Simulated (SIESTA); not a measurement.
SrHI:

```
CELL_PARAMETERS angstrom
4.37100 0.00000 0.00000
0.00000 4.37100 0.00000
0.00000 0.00000 8.45000
ATOMIC_POSITIONS crystal
I 0.50000 0.00000 0.30000
I 0.00000 0.50000 0.70000
Sr 0.50000 0.00000 0.80000
Sr 0.00000 0.50000 0.20000
H 0.50000 0.50000 0.00000
H 0.00000 0.00000 0.00000
```

Base run:

- Program: SIESTA 5.4.2
- Functional: LDA
- Potentials or basis: PseudoDojo 0.4 standard (LDA files)
- Basis: DZP (energy shift 0.003 Ry; two zetas on semicore shells; d shell added on Sr)
- Grid cutoff: 500 Ry
- Energy shift: 0.003 Ry
- k mesh: 6 × 6 × 3
- Occupations: fermi-dirac, width 0.05 eV
- Spin: no spin polarisation

Its results: band gap on the k mesh 2.12 eV, indirect (least direct gap 2.29 eV); pressure -1.6 GPa; largest force 1.758 eV/Å.

Task: The run is repeated on the same cell with these changes: functional from LDA to PBEsol; potentials or basis from PseudoDojo 0.4 standard (LDA files) to PseudoDojo 0.4 standard (PBEsol files). What comes out?

Result: Band gap on the k mesh 2.16 eV, indirect (least direct gap 2.32 eV); pressure -0.3 GPa; largest force 1.798 eV/Å.

Caveats: spin-orbit coupling is left out, which moves the levels of the heavy elements; the mesh misses the band edges, which the band path finds closer together; the basis of atomic orbitals isn't converged, which shifts pressures, moduli and gaps; forces of over 1 eV/Å show positions far from the minimum, so gaps and moduli don't describe the material at rest.

Wall times with 6 atoms in the input: LDA band structure, 61 s; PBEsol band structure, 66 s. They ran on one thread of Intel Xeon Platinum 8259CL (Skylake/Cascade Lake). Launch command: `siesta SrHI.fdf > SrHI.out 2>&1`. This isn't a like-for-like benchmark. The hosts were shared, so the times are rough.
